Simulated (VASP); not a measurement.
# Ga (I4/mmm) in VASP: further runs, part 2 of 2

VASP 6.6.1.

### Step 3. Electron localisation function, RPBE+D3(BJ) (cell strained at random at fixed volume)

INCAR reads:

```
SYSTEM = Ga
PREC = Accurate ; ENCUT = 520
EDIFF = 1E-7 ; ISMEAR = -5
SIGMA = 0.05 ; LREAL = .False.
LASPH = .True. ; NELM = 80
ALGO = Fast ; ISIF = 2
LWAVE = .False. ; LCHARG = .True.
GGA = RP ; IVDW = 12
LELF = .True.
```

KPOINTS reads:

```
Automatic mesh
0
Gamma
  13 13 13
  0 0 0
```

POSCAR reads:

```
Ga
3.0501
   -0.425791613390      0.472875315563      0.771415363431
    0.445608340710     -0.438025966362      0.762411068490
    0.437576145044      0.449810498016     -0.750540965870
Ga
1
Direct
   -0.0155480000      0.0253690000      0.0248900000
```

Potentials or basis: VASP PAW PBE potentials, release 64 (Ga_d).

Started as:

```sh
cat potpaw_PBE.64/Ga_d/POTCAR > POTCAR
mpirun -np 1 vasp_std > vasp.out
```

OUTCAR:

```text
SYSTEM = Ga
   PREC = Accurate
   ENCUT = 520
   EDIFF = 1E-7
   ISMEAR = -5
   LREAL = .False.
   LASPH = .True.
   NELM = 80
   ISIF = 2
   GGA = RP
   IVDW = 12
 IVDW          = 12

 ion  position               nearest neighbor table
   1  0.984  0.025  0.025-

  LATTYP: Found a triclinic cell.
 ALAT       =     4.8676418405
 B/A-ratio  =     0.6176785185
 C/A-ratio  =     0.8110333635
 COS(alpha) =     0.0113240562
 COS(beta)  =     0.3951727969
 COS(gamma) =     0.8703187781

  Lattice vectors:

 A1 = (  -4.0529510000,   1.3000790000,  -2.3616350000)
 A2 = (  -1.3591500000,   1.3360230000,  -2.3254300000)
 A3 = (  -2.7297450000,  -2.8502280000,  -0.0998740000)

Analysis of symmetry for initial positions (statically):
=====================================================================
 Subroutine PRICEL returns:
 Original cell was already a primitive cell.

 Routine SETGRP: Setting up the symmetry group for a
 triclinic supercell.

 Subroutine GETGRP returns: Found  2 space group operations
 (whereof  1 operations were pure point group operations)
 out of a pool of  2 trial point group operations.

The static configuration has the point symmetry C_1 .
 The point group associated with its full space group is S_2 .

Analysis of symmetry for dynamics (positions and initial velocities):
=====================================================================
 Subroutine PRICEL returns:
 Original cell was already a primitive cell.

 Routine SETGRP: Setting up the symmetry group for a
 triclinic supercell.

 Subroutine GETGRP returns: Found  2 space group operations
 (whereof  1 operations were pure point group operations)
 out of a pool of  2 trial point group operations.

The dynamic configuration has the point symmetry C_1 .
 The point group associated with its full space group is S_2 .

 Subroutine INISYM returns: Found  2 space group operations
 (whereof  1 operations are pure point group operations),
 and found     1 'primitive' translations

----------------------------------------------------------------------------------------

                                     Primitive cell

  volume of cell :      17.7184

  direct lattice vectors                    reciprocal lattice vectors
    -1.298707000  1.442317000  2.352894000    -0.007447401  0.350767591  0.205878356
     1.359150000 -1.336023000  2.325430000     0.368536892 -0.009439897  0.209204820
     1.334651000  1.371967000 -2.289225000     0.366710917  0.350934111 -0.012711240

  length of vectors
     3.050086618  3.006637801  2.983980201     0.406791426  0.423881126  0.507733417

  position of ions in fractional coordinates (direct lattice)
     0.984452000  0.025369000  0.024890000

  ion indices of the primitive-cell ions
   primitive index   ion index
                 1           1

----------------------------------------------------------------------------------------

 KPOINTS: Automatic mesh

Automatic generation of k-mesh.
 Grid dimensions read from file:
 generate k-points for:   13   13   13

 Generating k-lattice:

  Cartesian coordinates                     Fractional coordinates (reciprocal lattice)
[... 23 lines left out ...]
  0.307692  0.000000  0.000000      2.000000
  0.384615 -0.000000  0.000000      2.000000
[... 16 lines left out ...]
  0.153846  0.153846  0.000000      2.000000
  0.230769  0.153846  0.000000      2.000000
 [... further k-points ...]
   k-points           NKPTS =   1099   k-points in BZ     NKDIM =   1099   number of bands    NBANDS=     10
   number of dos      NEDOS =    301   number of ions     NIONS =      1
   total plane-waves  NPLWV =  13824
   dimension x,y,z NGX =    24 NGY =   24 NGZ =   24
   dimension x,y,z NGXF=    48 NGYF=   48 NGZF=   48
   ions per type =               1
   NGX,Y,Z   is equivalent  to a cutoff of  13.08, 13.27, 13.37 a.u.
   NGXF,Y,Z  is equivalent  to a cutoff of  26.16, 26.54, 26.74 a.u.
 SYSTEM =  Ga
   PREC   = accura    normal or accurate (medium, high low for compatibility)
   ISTART =      0    job   : 0-new  1-cont  2-samecut
   ICHARG =      2    charge: 1-file 2-atom 10-const
   ISPIN  =      1    spin polarized calculation?
   LNONCOLLINEAR =      F non collinear calculations
   LSORBIT =      F    spin-orbit coupling
   LASPH  =      T    aspherical Exc in radial PAW
   ENCUT  =  520.0 eV  38.22 Ry    6.18 a.u.   5.67  5.59  5.55*2*pi/ulx,y,z
   NELM   =     80;   NELMIN=  2; NELMDL= -5     # of ELM steps
   EDIFF  = 0.1E-06   stopping-criterion for ELM
   LREAL  =      F    real-space projection
   EDIFFG = 0.1E-05   stopping-criterion for IOM
   NSW    =      0    number of steps for IOM
   IBRION =     -1    ionic relax: 0-MD 1-quasi-New 2-CG
   NFREE  =      0    steps in history (QN), initial steepest desc. (CG)
   ISIF   =      2    stress and relaxation
   ISYM   =      2    0-nonsym 1-usesym 2-fastsym
   POTIM  = 0.5000    time-step for ionic-motion
   TEBEG  =    0.0;   TEEND  =   0.0 temperature during run
   PSTRESS=    0.0 pullay stress
   NELECT =      13.0000    total number of electrons
   NUPDOWN=      -1.0000    fix difference up-down
   EMIN   =  10.00;   EMAX   =-10.00  energy-range for DOS
   EFERMI =   0.00;   METHOD = LEGACY
   ISMEAR =    -5;   SIGMA  =   0.05  broadening in eV -4-tet -1-fermi 0-gaus
   EFERMI_NEDOS =   21; number of points for ismear=-14 and -15
   IALGO  =     68    algorithm
   IMIX   =      4    mixing-type and parameters
     AMIX     =   0.40;   BMIX     =  1.00
     AMIX_MAG =   1.60;   BMIX_MAG =  1.00
  volume/ion in A,a.u.               =      17.72       119.57
  Fermi-wavevector in a.u.,A,eV,Ry     =   1.476549  2.790273 29.663378  2.180197
  Thomas-Fermi vector in A             =   2.591062
   LORBIT       =      0    0 simple, 1 ext, 2 COOP (PROOUT), +10 PAW based schemes
   GGA     = RP    functional components
   LHFCALC =     F    Hartree Fock is set to
   AEXX    =    0.0000 exact exchange contribution
   IVDW    =    12    specifies the selected vdW correction
   LEPSILON=     F    determine dielectric tensor
   LRPA    =     F    only Hartree local field effects (RPA)
 non-spin polarized calculation
 RMM-DIIS sequential band-by-band and
 Fermi weights with tetrahedron method with Bloechl corrections
  energy-cutoff  :      520.00
  volume of cell :       17.72
 maximum number of plane-waves:       489
   NGX = 11   NGY = 11   NGZ = 11

 number of electron      12.9999999 magnetization

 Free energy of the ion-electron system (eV)
  ---------------------------------------------------
  ext. energy  EPLUGINS =         0.00000000
  ---------------------------------------------------
  free energy    TOTEN  =        -2.49401802 eV

  energy without entropy =       -2.49401802  energy(sigma->0) =       -2.49401802

 E-fermi :   6.2958     XC(G=0): -11.1963

 val. band max:        6.5031348734   @ k =  -0.4615  -0.3077   0.2308
 cond. band min:       5.9673417829   @ k =   0.4615  -0.4615   0.2308
 fundamental gap:     -0.5357930906
 Fermi energy:         6.2957941353

 k-point     1 :       0.0000    0.0000    0.0000
  band No.  band energies     occupation
      1      -8.8790      2.00000
      2      -8.7179      2.00000
      3      -8.6691      2.00000
      4      -8.6277      2.00000
      5      -8.4858      2.00000
      6      -5.2498      2.00000
      7      18.0046      0.00000
      8      19.1618      0.00000
      9      20.2245      0.00000
     10      21.7945      0.00000
[... 287 lines left out ...]
 k-point    24 :       0.2308    0.1538    0.0000
  band No.  band energies     occupation
      1      -8.7790      2.00000
      2      -8.7402      2.00000
      3      -8.6217      2.00000
      4      -8.5945      2.00000
      5      -8.5428      2.00000
      6      -2.8103      2.00000
      7       9.2857      0.00000
      8      13.5472      0.00000
      9      15.2072      0.00000
     10      21.6465      0.00000

 [... further k-points ...]

------------------------ aborting loop because EDIFF is reached ----------------------------------------

 Edisp (eV)   -1.83765

 E8    (eV) :    -1.2644

  FORCE on cell =-STRESS in cart. coord.  units (eV):
  Direction    XX          YY          ZZ          XY          YZ          ZX
  --------------------------------------------------------------------------------------
  -------------------------------------------------------------------------------------
  Total      -1.04442    -1.59818    -1.83439    -0.00182    -0.07872    -0.01447
  in kB     -94.44154  -144.51463  -165.87384    -0.16459    -7.11822    -1.30885
  external pressure =     -134.94 kB  Pullay stress =        0.00 kB

 VOLUME and BASIS-vectors are now :
 -----------------------------------------------------------------------------
  energy-cutoff  :      520.00
  volume of cell :       17.72
      direct lattice vectors                 reciprocal lattice vectors
    -1.298707000  1.442317000  2.352894000    -0.007447401  0.350767591  0.205878356
     1.359150000 -1.336023000  2.325430000     0.368536892 -0.009439897  0.209204820
     1.334651000  1.371967000 -2.289225000     0.366710917  0.350934111 -0.012711240

 POSITION                                       TOTAL-FORCE (eV/Angst)
 -----------------------------------------------------------------------------------
     -1.21081      1.42015      2.31833         0.000000      0.000000      0.000000
 -----------------------------------------------------------------------------------
    total drift:                                0.000042      0.000043      0.000062

  FREE ENERGIE OF THE ION-ELECTRON SYSTEM (eV)
  ---------------------------------------------------
  free  energy   TOTEN  =        -4.3316699307 eV

  energy  without entropy=       -4.3316699307  energy(sigma->0) =       -4.33166993
```

OSZICAR:

```text
N       E                     dE             d eps       ncg     rms          rms(c)
DAV:   1     0.351526804908E+02    0.35153E+02   -0.70452E+03 22890   0.233E+03
DAV:   2    -0.133379520045E+01   -0.36486E+02   -0.35730E+02 22460   0.239E+02
DAV:   3    -0.250942648383E+01   -0.11756E+01   -0.11724E+01 25124   0.411E+01
DAV:   4    -0.251913940650E+01   -0.97129E-02   -0.97094E-02 25418   0.389E+00
DAV:   5    -0.251926279349E+01   -0.12339E-03   -0.12332E-03 25550   0.392E-01    0.938E-01
RMM:   6    -0.249933100335E+01    0.19932E-01   -0.31142E-02 28977   0.301E+00    0.502E-01
RMM:   7    -0.249451061550E+01    0.48204E-02   -0.12407E-02 31085   0.155E+00    0.123E-01
RMM:   8    -0.249400421872E+01    0.50640E-03   -0.10999E-03 30742   0.553E-01    0.148E-02
RMM:   9    -0.249401388970E+01   -0.96710E-05   -0.11472E-04 35724   0.169E-01    0.685E-03
RMM:  10    -0.249401790468E+01   -0.40150E-05   -0.16506E-05 33143   0.514E-02    0.668E-04
RMM:  11    -0.249401799394E+01   -0.89264E-07   -0.22673E-06 29223   0.193E-02    0.395E-04
RMM:  12    -0.249401802223E+01   -0.28287E-07   -0.33034E-07 20067   0.780E-03
   1 F= -.43316699E+01 E0= -.43316699E+01  d E =0.000000E+00
```

Wall time 1.9 min (1 thread of AMD EPYC 9R45 (Zen 5), shared host); peak memory 0.3 GiB.

What came out:

| Property | Result |
| --- | --- |
| Free energy | -4.3317 eV |
| Pressure | -13.5 GPa |
| Band gap on the k mesh | none (metal or under the smearing width) |
| Dispersion energy per atom | -1.838 eV |

Stress tensor (GPa, compression positive):
```
 -9.44  -0.02  -0.13
 -0.02 -14.45  -0.71
 -0.13  -0.71 -16.59
```

Levels at points of the mesh, in eV from the Fermi level:
| k point | band 4 | band 5 | band 6 | band 7 | band 8 | band 9 |
| --- | --- | --- | --- | --- | --- | --- |
| (0.00, 0.00, 0.00) | -14.92 | -14.78 | -11.55 | 11.71 | 12.87 | 13.93 |

Caveat: the PAW data sets were made with another functional, which shifts forces and pressure a little; pairwise dispersion overbinds metals, which lowers pressure and volume; tetrahedron occupations give inexact forces and stress in metals.

### Step 4. Electrostatic potential, AM05 (volume scaled by 1.08)

INCAR reads:

```
PREC = Accurate
ENCUT = 520
EDIFF = 1E-6
ISMEAR = -5
SIGMA = 0.05
LREAL = False
LASPH = True
NELM = 100
ALGO = Normal
ISIF = 2
LWAVE = False
LCHARG = True
GGA = AM
LVHAR = True
```

KPOINTS reads:

```
Automatic mesh
0
Gamma
  13 13 13
```

POSCAR reads:

```
Ga
1.0
   -1.4203731067      1.4203731067      2.3712823007
    1.4203731067     -1.4203731067      2.3712823007
    1.4203731067      1.4203731067     -2.3712823007
Ga
1
Direct
    0.0000000000      0.0000000000      0.0000000000
```

Potentials or basis: VASP PAW PBE potentials, release 54 (Ga_d).

Started as:

```sh
cat potpaw_PBE.54/Ga_d/POTCAR > POTCAR
mpirun -np 1 vasp_std > vasp.out
```

Run time: 16 s. Hardware: 1 thread of AMD EPYC 9R45 (Zen 5), shared host; peak memory 0.14 GiB.

The run converged. Its results:

* Free energy: -3.0770 eV
* Pressure: -4.0 GPa
* Band gap on the k mesh: none (metal or under the smearing width)

Stress tensor (GPa, compression positive):
```
-3.52  0.00  0.00
 0.00 -3.52  0.00
 0.00  0.00 -5.02
```

Levels at points of the mesh, in eV from the Fermi level:
| k point | band 3 | band 4 | band 5 | band 6 | band 7 | band 8 | band 9 | band 10 |
| --- | --- | --- | --- | --- | --- | --- | --- | --- |
| (0.00, 0.00, 0.00) | -14.82 | -14.82 | -14.68 | -10.93 | 11.83 | 12.18 | 12.18 | 15.66 |

Caveat: the PAW data sets were made with another functional, which shifts forces and pressure a little; tetrahedron occupations give inexact forces and stress in metals.

### Step 5. Relaxation of cell and atoms, revPBE+D2

INCAR reads:

```
  PREC = Accurate
  ENCUT = 600
  EDIFF = 1E-7
  ISMEAR = 1
  SIGMA = 0.2
  LREAL = False
  LASPH = True
  NELM = 100
  ALGO = Normal
  ISIF = 3
  LWAVE = False
  LCHARG = False
  GGA = RE
  IVDW = 1
  IBRION = 2
  NSW = 60
  EDIFFG = -0.005
```

KPOINTS is that of step 4.

POSCAR reads:

```
Ga
1.0
   -1.3843987196      1.3843987196      2.3112238365
    1.3843987196     -1.3843987196      2.3112238365
    1.3843987196      1.3843987196     -2.3112238365
Ga
1
Cartesian
    0.0000000000      0.0000000000      0.0000000000
```

Potentials or basis: VASP PAW PBE potentials, release 64 (Ga_d).

Started as:

```sh
cat potpaw_PBE.64/Ga_d/POTCAR > POTCAR
mpirun -np 1 vasp_std > vasp.out
```

Wall time 2.4 min (1 thread of AMD EPYC 9R45 (Zen 5), shared host); peak memory 0.15 GiB.

It converged, with:

* Free energy: -3.3139 eV
* Relaxed volume: 19.40 Å³/atom
* Relaxed cell: a = 3.334 Å, b = 3.334 Å, c = 3.334 Å, α = 133.09°, β = 133.09°, γ = 68.51°
* Space group after relaxing (to 0.05 Å): I4/mmm (No. 139)
* Energy gained by relaxing: 78.0 meV/atom
* Ionic steps: 12
* Pressure after relaxing: 0.0 GPa
* Band gap on the k mesh: none (metal or under the smearing width)
* Dispersion energy per atom: -0.795 eV

The path:
| step | energy change (eV) | largest force (eV/Å) | pressure (GPa) | volume (Å³) |
| --- | --- | --- | --- | --- |
| 1 | 0.0000 | 0.0000 | 3.58 | 17.72 |
| 2 | -0.0281 | 0.0000 | 1.81 | 18.75 |
| 3 | -0.0489 | 0.0000 | -1.83 | 20.75 |
| 4 | -0.0493 | 0.0000 | -1.16 | 20.42 |
| 5 | -0.0626 | 0.0000 | -1.16 | 20.26 |
| 6 | -0.0762 | 0.0000 | -1.40 | 19.80 |
| 7 | -0.0762 | 0.0000 | -1.30 | 19.74 |
| 8 | -0.0763 | 0.0000 | -1.33 | 19.79 |
| 9 | -0.0748 | 0.0000 | 2.03 | 18.88 |
| 10 | -0.0780 | 0.0000 | 0.02 | 19.39 |
| 11 | -0.0780 | 0.0000 | -0.03 | 19.40 |
| 12 | -0.0780 | 0.0000 | -0.02 | 19.40 |

Final structure:
```xyz
1
Lattice="-1.3268 1.3268 2.7555 1.3268 -1.3268 2.7555 1.3268 1.3268 -2.7555" Properties=species:S:1:pos:R:3 pbc="T T T"
Ga    0.0000    0.0000    0.0000
```

Levels at points of the mesh, in eV from the Fermi level:
| k point | band 2 | band 3 | band 4 | band 5 | band 6 | band 7 | band 8 | band 9 | band 10 |
| --- | --- | --- | --- | --- | --- | --- | --- | --- | --- |
| (0.00, 0.00, 0.00) | -15.05 | -14.79 | -14.79 | -14.65 | -10.83 | 7.66 | 11.67 | 12.81 | 12.81 |

Caveat: atom-pairwise D2, TS and ULG terms overbind metals; the PAW data sets were made with another functional, which shifts forces and pressure a little; pairwise dispersion overbinds metals, which lowers pressure and volume.

### Step 6. For comparison

An earlier run on the cell as given: functional PBEsol; potentials or basis VASP PAW PBE potentials, release 64 (Ga_d); cutoff 520 eV; k mesh 13 × 13 × 13; occupations fermi-dirac, width 0.05 eV; no spin polarisation.

* Pressure: -0.2 GPa
* Band gap on the k mesh: none (metal or under the smearing width)

### Step 7. Overview

```csv
task,level,potentials or basis,cell,cutoff (eV),smearing,ladder,gap on the mesh (eV),pressure (GPa)
electron localisation function,RPBE+D3(BJ),"VASP PAW PBE potentials, release 64 (Ga_d)",cell strained at random at fixed volume,520,tetrahedron,-,none,-13.5
electrostatic potential,AM05,"VASP PAW PBE potentials, release 54 (Ga_d)",volume scaled by 1.08,520,tetrahedron,-,none,-4.0
relaxation of cell and atoms,revPBE+D2,"VASP PAW PBE potentials, release 64 (Ga_d)",relaxed,600,methfessel-paxton 0.2 eV,-,none,0.0
single point,PBEsol,"VASP PAW PBE potentials, release 64 (Ga_d)",as given,520,fermi-dirac 0.05 eV,free,none,-0.2
```

Alike in all rows: no spin polarisation; k mesh 13 × 13 × 13.

Caveats: the PAW data sets were made with another functional, which shifts forces and pressure a little; pairwise dispersion overbinds metals, which lowers pressure and volume (some runs); tetrahedron occupations give inexact forces and stress in metals (some runs); atom-pairwise D2, TS and ULG terms overbind metals (some runs).

Total energies depend on the potentials used, so only differences within one code and one set of settings carry meaning.
